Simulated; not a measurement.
**B6As: properties at the relaxed cell**

The task here is to estimate one member of a computed series from the others.

Computed with an electronic-structure code (DFT PBE, scalar-relativistic, plane waves, PAW, unless a step's input says otherwise).

1 further run of the same task is left out (set aside as unsound or not needed).

## The system as given

Symmetry: R-3m, No. 166, trigonal system. The conventional cell has a = 6.154 Å, b = 6.154 Å, c = 11.921 Å, α = 90.00°, β = 90.00°, γ = 120.00°. B (site symmetry m) has 6 B at 1.78 to 1.90 Å as nearest neighbours. B (site symmetry m) is surrounded by 5 B at 1.73 to 1.81 Å. As (site symmetry 3m) has 3 B at 2.01 Å as nearest neighbours.

Coordinates:

```xyz
14
Lattice="3.0768 1.7764 3.9735 -3.0768 1.7764 3.9735 0.0000 -3.5528 3.9735" Properties=species:S:1:pos:R:3 pbc="T T T"
B     0.0000   -1.0994    1.4119
B    -0.9521    0.5497    1.4119
B     1.6924   -0.9771    7.6143
B     0.0000    1.9542    7.6143
B    -1.6924   -0.9771    7.6143
B     1.6924    0.9771    4.3063
B    -1.6924    0.9771    4.3063
B     0.0000   -1.9542    4.3063
B     0.9521   -0.5497   10.5087
B     0.0000    1.0994   10.5087
B    -0.9521   -0.5497   10.5087
B     0.9521    0.5497    1.4119
As    0.0000    0.0000    7.1630
As    0.0000    0.0000    4.7576
```

It goes back to an entry of the Materials Project.

This cell was relaxed beforehand with the same method: volume 9.31 Å³/atom, gap on the mesh 2.65 eV.

Set-up of the first run:

input.yaml

```yaml
crystal:
  lattice:
    - [3.0768002298, 1.776391441, 3.9735318376]
    - [-3.0768002298, 1.776391441, 3.9735318376]
    - [0.0, -3.5527828819, 3.9735318377]
  atoms:
    - { symbol: B, position: [0.0152945514, 0.0152945514, 0.3247475845] }
    - { symbol: B, position: [0.0152945514, 0.3247475845, 0.0152945514] }
    - { symbol: B, position: [0.8221065509, 0.272050575, 0.8221065509] }
    - { symbol: B, position: [0.8221065509, 0.8221065509, 0.272050575] }
    - { symbol: B, position: [0.272050575, 0.8221065509, 0.8221065509] }
    - { symbol: B, position: [0.727949425, 0.1778934491, 0.1778934491] }
    - { symbol: B, position: [0.1778934491, 0.727949425, 0.1778934491] }
    - { symbol: B, position: [0.1778934491, 0.1778934491, 0.727949425] }
    - { symbol: B, position: [0.9847054486, 0.6752524155, 0.9847054486] }
    - { symbol: B, position: [0.9847054486, 0.9847054486, 0.6752524155] }
    - { symbol: B, position: [0.6752524155, 0.9847054486, 0.9847054486] }
    - { symbol: B, position: [0.3247475845, 0.0152945514, 0.0152945514] }
    - { symbol: As, position: [0.6008961733, 0.6008961733, 0.6008961733] }
    - { symbol: As, position: [0.3991038267, 0.3991038267, 0.3991038267] }
basis:
  ecutwfc: 420
kpoints:
  mp_grid: { grid: [6, 6, 6] }
hamiltonian:
  xc: pbesol
scf:
  occupations: { method: gaussian, width: 0.02 }
output:
  forces: true
  stress: true
  eigenvalues: true
relax:
  adjacent_minimum: "off"
  f_tol: 0.005
  max_steps: 50
  cell: { stress_tol: 0.05 }
```

Started as:

```bash
$ dft run input.yaml --threads 4 --pin off --max-ram 10240MiB --backend cpu --events-out ev --progress --plain --runs-dir out
```

Among the steps run: Relaxing with PBEsol; The cell under PBE+D3(BJ); Relaxing with LDA; Relaxing with r2SCAN.

One of the session's tables, all rows but one given; the rest of the session is left out.

It belongs to the step «One structure, several functionals». 

```
functional  a (Å)  b (Å)  c (Å)  volume (Å³/atom)  gap on the mesh (eV)
       PBE  5.330  5.330  5.330              9.31                  2.65
    PBEsol  5.299  5.299  5.299              9.16                  2.62
PBE+D3(BJ)  5.287  5.287  5.287              9.10                  2.71
       LDA      ?      ?      ?                 ?                     ?
    r2SCAN  5.316  5.316  5.316              9.22                  2.88
```

Estimate the missing values for LDA.

**Answer.** a (Å): 5.258; b (Å): 5.258; c (Å): 5.258; volume (Å³/atom): 8.95; gap on the mesh (eV): 2.66. In the column «a (Å)» it is the lowest.

Wall-clock times with 14 atoms in the input, where recorded: PBE+D3(BJ) cell relaxation, 10 s; PBEsol cell relaxation, 10 s; LDA cell relaxation, 15 s; r2SCAN cell relaxation, 17 s; PBE cell relaxation, 18 s. They ran on 4 threads of Arm Neoverse V1 or Intel Xeon Platinum 8488C (Sapphire Rapids). The times give a sense of scale, and aren't a controlled comparison. The hosts were shared, so the times are rough. The program was a development build.
